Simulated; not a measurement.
Wanted: the native input for a run.

| Quantity | Value |
| --- | --- |
| Task | relaxation of cell and atoms |
| Functional | PBEsol0 |
| Potentials or basis | built-in PAW |
| Cutoff | 420 eV (not typed: the program's choice for these potentials) |
| k mesh | 5 × 5 × 5 |
| Occupations | fermi-dirac, width 0.05 eV |
| Spin | no spin polarisation |

The system is BeSe.

```
Se Be
1.0
     0.00000    2.53500    2.53500
     2.53500    0.00000    2.53500
     2.53500    2.53500    0.00000
Se Be
1 1
Direct
  0.75000 0.75000 0.75000
  0.00000 0.00000 0.00000
```

These files were run (other wordings do the same):

input

```
crystal:
  lattice:
    - [0.0, 2.535, 2.535]
    - [2.535, 0.0, 2.535]
    - [2.535, 2.535, 0.0]
  atoms:
    - { symbol: Se, position: [0.75, 0.75, 0.75] }
    - { symbol: Be, position: [0.0, 0.0, 0.0] }
hamiltonian:
  xc: { exchange: pbesol, correlation: pbesol, exx: { coeff: 0.25 } }
  pseudopotentials: { kind: paw }
kpoints:
  mp_grid: { grid: [5, 5, 5] }
scf:
  occupations: { method: fermi_dirac, width: 0.05 }
output:
  forces: true
  stress: true
  eigenvalues: true
relax:
  f_tol: 0.01
  max_steps: 40
  cell: { stress_tol: 0.05 }
```

Results of the run:

```json
{"Relaxed volume": "16.75 Å³/atom", "Relaxed cell": "a = 3.618 Å, b = 3.618 Å, c = 3.618 Å, α = 60.00°, β = 60.00°, γ = 60.00°", "Space group after relaxing (to 0.05 Å)": "F-43m (No. 216)", "Energy gained by relaxing": "3.5 meV/atom", "Ionic steps": "4", "Pressure after relaxing": "0.0 GPa", "Band gap on the k mesh": "4.30 eV, indirect (least direct gap 6.16 eV)"}
```

Caveat: the k mesh is coarse (spacing up to 0.43 Å⁻¹), so the values aren't converged, least of all with exact exchange; odd divisions of the mesh miss points on the zone boundary, where band edges often lie, so the gap on the mesh can be too wide; the plane-wave basis is chosen anew once the cell has moved, so the energies of steps on either side of that aren't comparable; the PAW data sets come from PBE, with cores solved anew for the run's functional, which leaves a small shift of forces and pressure.

Wall time 25 s on 1 × NVIDIA H100 80GB HBM3 with 2 threads of AMD EPYC 7R13 Processor (Zen 3), on a shared host, peak memory 1.8 GiB.
